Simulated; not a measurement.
S vacancy in HfS2

These are results of an electronic-structure code, DFT PBE+D3(BJ), scalar-relativistic, plane waves, PAW, not measurements. Settings: 420 eV cutoff, 2×2×2 k-mesh, shifted by half a step, Gaussian smearing of 0.01 eV, collinear spin in charge +1 alone.

Host crystal, relaxed:

```yaml
crystal:
  lattice:
    - [3.60586, 0.00000, 0.00000]
    - [-1.80293, 3.12277, 0.00000]
    - [0.00000, 0.00000, 5.77039]
  atoms:
    - { symbol: Hf, position: [0.00000, 0.00000, 0.00000] }
    - { symbol: S, position: [0.66667, 0.33333, 0.74761] }
    - { symbol: S, position: [0.33333, 0.66667, 0.25239] }
```

Supercell of 27 atoms, rows in host cell vectors: 1 2 -1; 1 -1 -1; -2 -1 -1. Atoms relax at the host's cell from a start displaced at random by 0.05 Å near the defect, so other minima may exist. The cell is small, so energies carry finite-size errors of tenths of an eV. The host's Kohn–Sham gap is 0.85 eV. Atoms are taken from and returned to the elements' standard states. Charged cells are corrected for image charges with the computed static dielectric tensor (mean 30.3) and aligned with the host's potential at far atoms (alignment terms reach 0.93 eV; the program doubts the alignment in some charges, where it is up to 0.93 eV). No band-filling term is added, and the Fermi level counts from the host's valence band top.

Spin-orbit coupling is left out, which matters for the bands and energies of heavy elements.

Defect: S vacancy at (0.667, 0.333, 0.748) of the host cell.

Q: What is the formation energy of the neutral defect?

A: 3.78 eV.

Q: Does the neutral defect carry a moment, and how do its surroundings relax?

A: The neutral run had no spin polarisation, so a moment wasn't tested. The nearest neighbours before are 3 Hf at 2.54 Å; after relaxation the atoms near the site are 3 Hf at 2.82 Å; the largest move is 0.29 Å.

Q: Charges +2, +1, 0 were computed. Which is stable where in the gap?

A: Among the charges computed the stable one is +2 at the valence band top and stays so across the gap. In charge +1, 0 the extra carrier would gain by moving to a band edge of the host, so it isn't bound in the gap. Without the alignment that the program doubts, the level (+2/+1) would lie at 0.34 eV, inside the gap, so these runs don't decide whether the defect changes charge there. Without the alignment that the program doubts, the level (+1/0) would lie at 0.58 eV, inside the gap, so these runs don't decide whether the defect changes charge there. Levels between neighbouring charges: (+2/+1) 0.89 eV, (+1/0) 0.96 eV.

Wall time of the runs, where recorded: PBE+D3(BJ) single point (27 atoms), 6.6 s on 4 threads of Arm Neoverse V2; PBE+D3(BJ) relaxation (3 runs, 26 atoms), 2.9 to 5.8 min each on 4 threads of AMD EPYC 7R43 (Zen 3). Launch command: `dft run input.yaml --threads 4 --pin off --max-ram 10240MiB --backend cpu --events-out ev --progress --plain --runs-dir out`. The times give a sense of scale, and aren't a controlled comparison. The machines were shared, so the times are rough. The program was a development build.
